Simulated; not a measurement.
## Ti₄P₃: field gradients at two levels of theory

Cell: a structure deposited in the COD whose atoms were relaxed with PBE, the cell held.

Space group I-43d (No. 220); a = 7.4298 Å.

| site | Wyckoff | site symmetry | x | y | z |
| --- | --- | --- | --- | --- | --- |
| Ti | 16c | .3. | 0.0691 | 0.0691 | 0.0691 |
| P | 12a | -4.. | 0.3750 | 0.0000 | 0.2500 |

One atom of each set is listed; the run and its k-mesh use a cell of 14 atoms with edges of 6.43, 6.43, 6.43 Å.

First run. All values are calculated (DFT, PBE, plane waves and PAW, scalar-relativistic, 420 eV cutoff, Γ-centred 6×6×6 k-points, Fermi–Dirac smearing 0.05 eV), not measured.

```
site  V_zz (10²¹ V/m²)     η
  Ti              0.98  0.00
   P              3.62  0.00
```

Second run. The same atoms and settings, except that the functional is r2SCAN and the cutoff is 500 eV.

(1) Given the first result, estimate the second.

## Answers

(1) 

```json
{"site": "Ti", "V_zz": "1.00", "η": "0.00", "change of V_zz": "+0.02"}
{"site": "P", "V_zz": "3.59", "η": "0.00", "change of V_zz": "-0.03"}
```

No V_zz moves by more than 0.03. In per cent, |V_zz| changes by -1 on P (all sites that start above 2).

The run finds no gap above 0.1 eV (a metal, or nearly one), so the gradients can move by 10 % or more with the k-mesh.

Time and hardware: of two timed runs behind this (inputs of 14 atoms), the shorter took 84 s of wall time and the longer 94 s, on one thread of Arm Neoverse V1. Launch command: `dft run input.yaml --threads 1 --pin off --max-ram 2560MiB --backend cpu --events-out ev --progress --plain --runs-dir out`. The hosts were shared with other jobs. The program was a development build.
